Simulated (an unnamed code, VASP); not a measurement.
## One calculation of GePt2, two programs

```
Ge Pt
1.0
     6.81487    0.00000    0.00000
    -3.40744    5.90185    0.00000
     0.00000    0.00000    3.54846
Ge Pt
3 6
Direct
  0.66667 0.33333 0.00000
  0.33333 0.66667 0.00000
  0.00000 0.00000 0.50000
  0.62263 0.00000 0.50000
  0.37737 0.37737 0.50000
  0.00000 0.62263 0.50000
  0.00000 0.28444 0.00000
  0.71556 0.71556 0.00000
  0.28444 0.00000 0.00000
```

Alike in both runs: functional PBE; k mesh 6 × 6 × 12; occupations gaussian, width 0.1 eV; no spin polarisation.

The unnamed code relaxed the structure, and its values are those at the end. VASP's run is a single point on that final structure, the one shown.

|  | VASP | unnamed code |
| --- | --- | --- |
| version | VASP 6.6.1 | unnamed code |
| potentials or method | VASP PAW PBE potentials, release 64 (Ge_d, Pt) | scalar-relativistic, plane waves, PAW |
| plane-wave cutoff (eV) | 520 | 420 |
| valence electrons in the cell | 102 | 150 |

VASP gave:

```
gap on the k mesh at the Fermi level (eV) : none
pressure (GPa)                            : 0.0
rms of the force components (eV/Å)        : 0.004
```

Problem. What did the unnamed code give for the same quantities?

Solution. gap on the k mesh at the Fermi level (eV): none; pressure (GPa): 0.0; rms of the force components (eV/Å): 0.001.

A gap of «none» marks a metal or a gap that the smearing closes. The two sets of potentials don't hold the same shells in valence.

Spin-orbit coupling is left out, which matters for the levels of Pt.

How long it took:

- unnamed code: 6.1 min of wall time on 1 thread of an Arm Neoverse V2, started by `dft run input.yaml --threads 1 --pin off --max-ram 2560MiB --backend cpu --events-out ev --progress --plain --runs-dir out`.

Each time is that of a single run on a shared host, so it is rough. The unnamed code's time covers its whole relaxation, of 6 steps. The unnamed code was a development build.
